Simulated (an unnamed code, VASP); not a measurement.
TePb in VASP and in the unnamed code

```
Te Pb
1.0
     0.00000    3.19122    3.19122
     3.19122    0.00000    3.19122
     3.19122    3.19122    0.00000
Te Pb
1 1
Direct
  0.50000 0.50000 0.50000
  0.00000 0.00000 0.00000
```

Alike in both runs: task relaxation of cell and atoms; functional LDA; k mesh 10 × 10 × 10; occupations gaussian, width 0.02 eV; no spin polarisation.

|  | VASP | unnamed code |
| --- | --- | --- |
| version | VASP 6.6.1 | unnamed code |
| potentials or method | VASP PAW LDA potentials, release 64 (Te, Pb_d) | scalar-relativistic, plane waves, PAW |
| plane-wave cutoff (eV) | 600 | 420 |
| valence electrons in the cell | 20 | 30 |

|  | VASP | unnamed code | unnamed code less VASP |
| --- | --- | --- | --- |
| gap on the k mesh at the Fermi level, each at its own relaxed structure (eV) | 0.56 | 0.57 | +0.009 |
| relaxed volume (Å³/atom) | 32.54 | 32.44 | -0.098 |
| relaxed cell length with the largest relative difference (Å) | 4.515 | 4.510 | -0.0046 |

The two sets of potentials don't hold the same shells in valence.

Caveats: spin-orbit coupling is left out, which as a rule narrows the gap of such compounds by several tenths of an eV. A k mesh can miss the band edges.

How long it took:

|  | VASP | unnamed code |
| --- | --- | --- |
| wall time | not given | 4.2 s |
| run on | 1 core | 2 threads |
| processor | Intel Xeon Platinum 8488C (Sapphire Rapids) | Intel Xeon Platinum 8375C (Ice Lake) |
| launch command | `mpirun -np 1 vasp_std > vasp.out` | `dft run input.yaml --threads 2 --pin off --max-ram 5120MiB --backend cpu --events-out ev --progress --plain --runs-dir out` |

Each run was timed once on a host shared with other jobs, which can slow it. The unnamed code's time covers its whole relaxation, of 3 steps. The unnamed code was a development build. These times show the scale of the cost.
